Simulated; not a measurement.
Crystal: YN.

```
Y N
1.0
     0.00000    2.64799    2.64799
     2.64799    0.00000    2.64799
     2.64799    2.64799    0.00000
Y N
1 1
Direct
  0.00000 0.00000 0.00000
  0.25000 0.25000 0.25000
```

The cell comes from a database or a generator and needn't be the stable form of this composition.

Base run:

* Program: an electronic-structure code
* Functional: HSE06
* Potentials or basis: all-electron PAW datasets made for the crystal
* Cutoff: 310 eV (chosen from the basis error)
* k mesh: 6 × 6 × 6
* Occupations: fermi-dirac, width 0.05 eV
* Spin: no spin polarisation

Its results: band gap on the k mesh 3.02 eV, indirect (least direct gap 3.27 eV); pressure -2.8 GPa.

**Question.** The run is repeated on the same cell with these changes: functional from HSE06 to PBE; cutoff from 310 eV (chosen from the basis error) to 280 eV (chosen from the basis error). What comes out?

**Answer.** Band gap on the k mesh 2.04 eV, indirect (least direct gap 2.23 eV); pressure -1.1 GPa.

HSE06 gives the wider gap, since exact exchange removes part of the self-interaction.

A k mesh can miss the band edges.

Wall time of the runs with 2 atoms in the input: PBE single point, 4.2 s; HSE06 single point, 3.6 min. They ran on one thread of Arm Neoverse V1. The times give a sense of scale, and aren't a controlled comparison. The hosts were shared, and the program was a development build.
